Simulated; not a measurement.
Input and command of a calculation (plane waves; scalar-relativistic PAW potentials unless the input names others):

```yaml
crystal:
  lattice:
    - [1.3826056148, -2.6328787973, 0.0]
    - [1.3826056148, 2.6328787973, 0.0]
    - [0.0, 0.0, 2.6427277819]
  atoms:
    - { symbol: Ge, position: [0.5, 0.5, 0.0] }
basis:
  ecutwfc: 420
kpoints:
  mp_grid: { grid: [24, 24, 22] }
hamiltonian:
  xc: pbesol
scf:
  occupations: { method: gaussian, width: 0.15 }
  max_iter: 75
output:
  forces: true
  eigenvalues: true
  stress: true
magnetization:
  spin_polarized: [1, 2]
```

```bash
dft run input.yaml --threads 1 --pin off --max-ram 2560MiB --backend cpu --events-out ev --progress --plain --runs-dir out
```

Question: What will the program do with this input?

Answer: The program refuses it, because of a value of the wrong type (magnetization.spin_polarized: not typed → [1, 2]). Without that key it is accepted.

Abridged log:
```
Error: YAML parse error: error: line 22 column 19: expected string scalar
  --> <input>:22:19
   |
20 |   stress: true
21 | magnetization:
22 |   spin_polarized: [1, 2]
   |                   ^ expected string scalar
```